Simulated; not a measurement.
## An elastic constant from a strain scan in NiO₂

Level of theory: DFT r2SCAN, scalar-relativistic, plane waves, PAW. Cutoff 500 eV, Γ-centred 12×12×6 k-points, Gaussian smearing of 0.05 eV. No spin polarisation. A magnetic state may lie lower. Energies are free energies at this smearing, counted from the undisturbed cell; pressure is positive in compression.

The undisturbed cell (relaxed at this level; it needn't be the usual structure):

```yaml
crystal:
  lattice:
    - [2.77624, 0.00000, 0.00000]
    - [-1.38812, 2.40429, 0.00000]
    - [0.00000, 0.00000, 4.60700]
  atoms:
    - { symbol: Ni, position: [0.00000, 0.00000, 0.50000] }
    - { symbol: O, position: [0.66667, 0.33333, 0.70390] }
    - { symbol: O, position: [0.33333, 0.66667, 0.29610] }
```

The cell holds layers and no dispersion correction was added, so their binding is poorly described.

The cell is strained by ε times the Voigt pattern (0, 0, 0, 0, 0, 1) (xx, yy, zz, yz, xz, xy; engineering shear) with fractional coordinates fixed. The cell holds 3 atoms in V0 = 30.75 Å³. The stress column is τ = (1/V0) dE/dε, got from the stress tensor σ (compression positive) at each point as −det(1 + εP) σ : P(1 + εP)⁻¹, with P the pattern as a tensor.

```csv
ε,ΔE (meV/atom),τ (GPa)
-0.0175,1.608,-2.871
-0.0150,1.181,-2.461
-0.0125,0.820,-2.050
-0.0100,0.526,-1.640
-0.0050,0.133,-0.820
0.0000,0.000,0.000
0.0050,0.133,0.820
0.0100,0.526,1.640
0.0125,0.820,2.050
0.0150,1.181,2.461
0.0175,1.608,2.871
0.0200,?,?
```

Task: Which combination of elastic constants does this scan measure, and how large is it?

Result: For small ε, τ = τ0 + Kε with K = pᵀCp, which for this pattern is C66 in the Cartesian frame shown. The parabola through τ at ε = -0.0050, 0 and 0.0050 has slope K = 164 GPa at zero. The energies per cell, E = NΔE, of the same two points give K = 2[E(ε₊)/ε₊ − E(ε₋)/ε₋]/[(ε₊ − ε₋)V0] = 166 GPa, in agreement. These are clamped-ion values.

Task: Predict the withheld row at ε = 0.0200 from the harmonic law, and compare.

Result: ΔE = V0(τ0 ε + Kε²/2)/N = 2.098 meV/atom and τ = 3.28 GPa. The calculation gives 2.098 meV/atom and 3.28 GPa, a miss of 0.01 meV/atom at most, so the harmonic law still holds here.

Forces appear on the atoms along this scan, and letting them relax would lower the energy and soften the response.

Cost: 7 runs of about 9.3 core-minutes in all, on AMD EPYC (Zen 3) (shared hosts).